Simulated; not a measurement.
## Zone-centre phonons of ScPd3: input and output

Theory: DFT PBEsol, scalar-relativistic, plane waves, PAW.

Launched with:
```bash
dft run input.yaml --threads 1 --pin off --max-ram 3072MiB --backend cpu --events-out ev --progress --plain --runs-dir out
```

Input (bare energies are in eV):
```yaml
crystal:
  lattice:
    - [3.9430629062, 0.0, 0.0]
    - [0.0, 3.9430629062, 0.0]
    - [0.0, 0.0, 3.9430629062]
  atoms:
    - { symbol: Sc, position: [0.0, 0.0, 0.0] }
    - { symbol: Pd, position: [0.0, 0.5, 0.5] }
    - { symbol: Pd, position: [0.5, 0.0, 0.5] }
    - { symbol: Pd, position: [0.5, 0.5, 0.0] }
basis:
  ecutwfc: 420
kpoints:
  mp_grid: { grid: [10, 10, 10] }
hamiltonian:
  xc: pbesol
scf:
  occupations: { method: fermi_dirac, width: 0.15 }
output:
  eigenvalues: true
phonons:
  method: dfpt
  eigenvectors: true
```

The end of the output:
```
--- Phonons (Γ-DFPT): 3 representative perturbations + reference, on 216 of 1000 k-points (Σ response iterations 10) ---
  k mesh reduced under 8 symmetry operations, with k and −k counted as one. Each operation leaves every solved displacement unchanged or reverses it
  ASR residual: 8.498e-4 → 0.000e0 eV/Å²; symmetrization residual: 2.201e-5 eV/Å²
  ASR residual per site (eV/Å²): 8.50e-4 4.21e-4 4.21e-4 4.21e-4
  Γ frequencies (cm⁻¹): 0.00 0.00 0.00 140.85 140.85 140.85 166.64 166.64 166.64 215.29 215.29 215.29
  non-analytic LO–TO correction: not included (Born effective charges unavailable; polar crystals: no LO–TO splitting at Γ)
```

Time: 4.2 min on 1 thread of Arm Neoverse V1, on a shared host, peak memory 1.6 GiB.

In a metal, frequencies and elastic constants depend on the k mesh and the smearing, soft modes and shear constants most.